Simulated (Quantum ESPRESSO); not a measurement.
**TiSeS in Quantum ESPRESSO: the effect of functional**

Slab: TiSeS, a slab with vacuum.

```xyz
6
Lattice="3.4883 0.0000 0.0000 -1.7441 3.0209 0.0000 0.0000 0.0000 24.1022" Properties=species:S:1:pos:R:3 pbc="T T T"
S     0.0000    0.0000    7.5000
Ti    0.0000    2.0140    8.8301
Se    1.7441    1.0070   10.4203
S     0.0000    0.0000   13.6819
Ti    0.0000    2.0140   15.0120
Se    1.7441    1.0070   16.6022
```

Alike in all runs:

| Property | Result |
| --- | --- |
| Program | Quantum ESPRESSO 7.5 |
| Task | work function |
| Potentials or basis | SG15 PBE 1.2 |
| Cutoff | 952 eV |
| Density cutoff | 3810 eV |
| k mesh | 9 × 9 × 1 |
| Occupations | fermi-dirac, width 0.05 eV |
| Spin | no spin polarisation |

| functional | largest force (eV/Å) | work function (eV) |
| --- | --- | --- |
| LDA | 0.31 | 5.61 |
| PBEsol | 0.23 | 5.44 |
| PBE | ? | ? |
| RPBE | 0.47 | 5.32 |
| revPBE | 0.43 | 5.32 |
| AM05 | 0.22 | 5.35 |
| WC | 0.23 | 5.43 |
| BLYP | 0.55 | 5.17 |

**Question.** What does the run with functional PBE give?

**Answer.** Largest force 0.32 eV/Å; work function 5.41 eV.

Caveats: the potentials were made for another functional, which shifts forces and pressure (some runs).

Cost: 8 timed runs behind this took 6.1 to 7.9 min of wall time each (median 6.3 min), on 2 MPI ranks of Arm Neoverse V2. The hosts were shared with other jobs, which can slow a run.
